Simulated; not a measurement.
**How settings move the results for ZnPt**

```
Zn Pt
1.0
     2.86400    0.00000    0.00000
     0.00000    2.86400    0.00000
     0.00000    0.00000    3.51000
Zn Pt
1 1
Direct
  0.50000 0.50000 0.50000
  0.00000 0.00000 0.00000
```

Atoms are numbered in the order listed.

The cell is COD entry 1522602, as deposited and not checked against the literature; nothing was relaxed.

Spin–orbit coupling is left out, though it moves levels of the heavy atoms by tenths of an eV or more.

Computed with an electronic-structure code, DFT, PBE, all-electron LAPW, scalar-relativistic.

Numerical set-up: a Γ-centred 14×14×12 k mesh, Fermi–Dirac smearing of 0.03 eV, basis error target 0.25 meV/atom, no spin polarisation. One setting is then changed at a time.

```csv
filling,energy at zero smearing less the base's (meV/atom),P (GPa),cutoff chosen (eV)
Fermi–Dirac 0.03 eV (base),0.0,2.50,320
tetrahedron,0.1,–,320
Gaussian 0.05 eV,0.0,2.50,320
Fermi–Dirac 0.15 eV,0.2,?,320
Fermi–Dirac 0.28 eV,3.3,?,320
Methfessel–Paxton 0.2 eV,0.0,2.49,320
```

(1) What belongs in the row "Fermi–Dirac 0.15 eV", column "P (GPa)"?

(2) Fill in "P (GPa)" for the row "Fermi–Dirac 0.28 eV".

## Answers

(1) 2.60.

(2) 2.92.

Timing: 6 timed runs behind this (inputs of 2 atoms) took 92 s to 2 min of wall time each (median 1.9 min), on one thread (processor not recorded). The program was a development build.
